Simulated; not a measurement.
CaF2 with a Ca vacancy: field gradients at two levels of theory

Cell: a supercell of CaF2 (fluorite type, Fm-3m) built from a refined structure from the COD, with the ions relaxed around the defect (PBE).

```cif
data_Ca7F16
_symmetry_space_group_name_H-M 'Fm-3m'
_symmetry_Int_Tables_number 225
_cell_length_a 10.9240
_cell_length_b 10.9240
_cell_length_c 10.9240
_cell_angle_alpha 90.000
_cell_angle_beta 90.000
_cell_angle_gamma 90.000
loop_
_atom_site_label
_atom_site_type_symbol
_atom_site_symmetry_multiplicity
_atom_site_Wyckoff_symbol
_atom_site_fract_x
_atom_site_fract_y
_atom_site_fract_z
Ca1 Ca 24 d 0.2500 0.2500 0.0000
Ca7 Ca 4 b 0.5000 0.5000 0.5000
F8 F 32 f 0.1362 0.1362 0.1362
F11 F 32 f 0.6213 0.3787 0.3787
```

One atom of each set is listed; the run and its k-mesh use a cell of 23 atoms with edges of 7.72, 7.72, 7.72 Å.

First run. All values are calculated (DFT, PBE, plane waves and PAW, scalar-relativistic, 420 eV cutoff, Γ-centred 3×3×3 k-points, Fermi–Dirac smearing 0.01 eV, cell charge -2), not measured.

| site | V_zz (10²¹ V/m²) | η |
| --- | --- | --- |
| Ca1 | 1.86 | 0.37 |
| F8 | -2.25 | 0.00 |
| F11 | -0.67 | 0.00 |

Second run. The same atoms and settings, except that the functional is r2SCAN and the cutoff is 500 eV.

**Question.** What does the second run give?

**Answer.** 

| site | V_zz | η | change of V_zz |
| --- | --- | --- | --- |
| Ca1 | 1.92 | 0.34 | +0.06 |
| F8 | -1.98 | 0.00 | +0.27 |
| F11 | -0.76 | 0.00 | -0.09 |

The largest change of V_zz is on F8, from -2.25 to -1.98. In per cent, |V_zz| changes by +3 on Ca, -12 to +14 on F (all sites that start above 0.5). Sites without a gradient aren't listed.

The defect repeats with the cell of 23 atoms, so it feels its images: sites between two images don't show the values beside a lone defect, and zeros or small values of η there can come from the images' arrangement. A uniform background compensates the cell's charge.

Run times: of two timed runs behind this (inputs of 23 atoms), the shorter needed 37 s of wall time and the longer 49 s, on one thread of Arm Neoverse V1. Launch command: `dft run input.yaml --threads 1 --pin off --max-ram 2560MiB --backend cpu --events-out ev --progress --plain --runs-dir out`. The hosts were shared, so the times are rough. The program was a development build.
